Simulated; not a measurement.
# A run on SnAu5 that went wrong

Intended: SnAu5, PBEsol, plane waves and PAW. The input:

```yaml
crystal:
  lattice:
    - [2.5459997064, 1.4699336158, 4.77767]
    - [-2.5459997064, 1.4699336158, 4.77767]
    - [0.0, -2.9398672317, 4.77767]
  atoms:
    - { symbol: Sn, position: [0.0, 0.0, 0.0] }
    - { symbol: Au, position: [0.6693, 0.6693, 0.6693] }
    - { symbol: Au, position: [0.3307, 0.3307, 0.3307] }
    - { symbol: Au, position: [0.5, 0.17365, 0.82635] }
    - { symbol: Au, position: [0.82635, 0.5, 0.17365] }
    - { symbol: Au, position: [0.17365, 0.82635, 0.5] }
basis:
  ecutwfc: 420
kpoints:
  mp_grid: { grid: [12, 12, 12] }
hamiltonian:
  xc: pbesol
scf:
  occupations: { method: gaussian, width: 0.1 }
  max_iter: 3
output:
  forces: true
  stress: true
  eigenvalues: true
```

Command:

```bash
dft run input.yaml --threads 1 --pin off --max-ram 2560MiB --backend cpu --events-out ev --progress --plain --runs-dir out
```

From the log (HF is the Harris–Foulkes energy, dr2 the density residual in eV):

```text
Pseudopotential: Sn, paw, valence charge 14, recommended cutoff 420 eV (normal)
Pseudopotential: Au, paw, valence charge 19, recommended cutoff 420 eV (normal)
Crystal: 6 atoms, lattice volume = 107.281 Å³
Basis set: ecut = 420 eV, 2121 PW (Γ), exchange–correlation on 80×80×80 points (8 copies of the dense FFT grid, shifted against one another)
Bands: 66, of which v1, the nominal top of the filled ones, is band 55 counted from 1 (54 counted from 0)
Symmetry: 6 space group operations
Space group: R32 (ITA 155), of the structure as read, at distance tolerance 4.8e-5 Å
k-points: 189 of 1728 (time reversal used)
PAW frozen core: Sn, regenerated for the run's functional, and the local potential with it (the file was generated under x = pbe(κ = 0.804, μ = 0.2195), c = pbe(β = 0.0667))
PAW frozen core: Au, regenerated for the run's functional, and the local potential with it (the file was generated under x = pbe(κ = 0.804, μ = 0.2195), c = pbe(β = 0.0667))
Initial density: superposition of atomic densities, corrected by the library's trained network
SCF iter   1: HF=-70985.608988 eV  Δρ=5.41e-3  dr2=2.46e-2
SCF iter   2: HF=-70985.603529 eV  Δρ=2.52e-3  dr2=4.66e-3
SCF iter   3: HF=-70985.602441 eV  Δρ=5.92e-4  dr2=3.61e-4
Error: did not converge after 3 iterations: dr2 = 3.61e-4 (threshold 1.00e-7), under the density mixer `msr1`, which `scf.mixing.algorithm: auto` chose by the deck's other keys (type `scf.mixing.algorithm: msr1` to keep it); raise `scf.max_iter`, which need not help a stalled SCF …
```

Question: What is wrong, and how is it cured?

Answer: The fault is too few SCF iterations allowed. The limit came before the density residual met its threshold. The cure is a higher or no limit.

The change to the input:

```diff
 scf:
-  max_iter: 3
```

With the mended input the run converges and gives a pressure of -0.03 GPa, a largest force of 0.079 eV/Å, no gap.

The mended run took 3.7 min on 1 thread of AMD EPYC 7R43 64-Core Processor (Zen 3), with other jobs on the host, peak memory 1.1 GiB.